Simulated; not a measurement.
**Molecular dynamics of GdSF**

Computed with an electronic-structure code (plane waves, PAW, 420 eV cutoff): PBE, scalar-relativistic, collinear spin, 2×4×2 k-mesh, Gaussian smearing of 0.05 eV; PAW files: the program's generated set soft_2.

The chain of runs began from a cell as deposited in COD, expanded in volume.

A 2×1×1 supercell of the relaxed crystal (12 atoms) starts from its ideal positions with Maxwell–Boltzmann velocities for 900 K; NVE (no thermostat), time step 3.0 fs.

```xyz
12
Lattice="7.700 0.000 0.000 0.000 3.850 0.000 0.000 0.000 6.916" Properties=species:S:1:pos:R:3 pbc="T T T"
Gd    1.925    3.850    1.593
Gd    3.850    1.925    5.324
S     1.925    3.850    4.457
S     3.850    1.925    2.459
F     0.000    0.000    0.000
F     1.925    1.925    0.000
Gd    5.775    3.850    1.593
Gd    7.700    1.925    5.324
S     5.775    3.850    4.457
S     7.700    1.925    2.459
F     3.850    0.000    0.000
F     5.775    1.925    0.000
```

Starting moments (μB, in the order of the atoms): 7.54, 7.54, 0.0, 0.0, 0.0, 0.0, 7.54, 7.54, 0.0, 0.0, 0.0, 0.0.

Q: How do temperature, potential energy and pressure develop over the first steps?

A: Kinetic energy flows into the lattice: the temperature goes from 900 K to a minimum of 199 K at 39 fs and stands at 315 K after 120 fs, with the potential energy 70 meV/atom over the start. All atoms start at the bottom of their wells, so equipartition hands about half of the kinetic energy to the potential: the mean over the second half of the steps is 459 K against 450 K for an even split. The run is far too short for thermal averages. The temperature counts 3N − 3 degrees of freedom, and the pressure holds the kinetic part.

| t (fs) | T (K) | E_pot − E_pot(0) (meV/atom) | P (GPa) | rms shift (Å) | drift of the conserved energy (meV/atom) |
| --- | --- | --- | --- | --- | --- |
| 0.0 | 900 | 0.0 | 0.75 | 0.000 | 0.00 |
| 12.0 | 727 | 20.6 | 1.37 | 0.089 | 0.08 |
| 24.0 | 382 | 61.7 | 2.64 | 0.156 | 0.26 |
| 36.0 | 201 | 83.1 | 3.47 | 0.186 | 0.30 |
| 48.0 | 263 | 75.7 | 3.42 | 0.183 | 0.20 |
| 60.0 | 392 | 60.3 | 2.82 | 0.161 | 0.16 |
| 72.0 | 498 | 47.8 | 2.05 | 0.136 | 0.16 |
| 84.0 | 560 | 40.4 | 1.51 | 0.125 | 0.12 |
| 96.0 | 514 | 45.9 | 1.58 | 0.141 | 0.14 |
| 108.0 | 387 | 61.0 | 2.10 | 0.170 | 0.22 |
| 120.0 | 315 | 69.5 | 2.55 | 0.189 | 0.24 |

Positions (Å) and forces (eV/Å) at t = 75.0 fs:

```xyz
12
Lattice="7.700 0.000 0.000 0.000 3.850 0.000 0.000 0.000 6.916" Properties=species:S:1:pos:R:3:forces:R:3 pbc="T T T"
Gd    1.946    3.775    1.417   -0.460   -0.036    1.445
Gd    3.908    1.828    5.380   -0.439    0.214   -0.585
S     2.013    3.803    4.422   -0.325    0.015    0.286
S     3.821    1.899    2.483    0.015    0.181   -0.146
F     0.139    0.067    0.016   -0.599   -0.467   -0.666
F     1.953    1.786    0.026    0.379    0.666   -0.456
Gd    5.656    3.983    1.698    1.334   -0.607   -0.180
Gd    7.679    2.011    5.348    0.707   -0.384   -0.546
S     5.747    3.823    4.463    0.309    0.072    0.181
S     7.735    1.903    2.385   -0.238    0.141    0.605
F     3.926   -0.100    0.008   -0.078    0.166    0.051
F     5.915    1.909   -0.008   -0.607    0.040    0.010
```

It took of the order of 40 core-minutes on a shared host.

 Scalar-relativistic only: spin–orbit splittings of the heavy atoms' levels are missing.
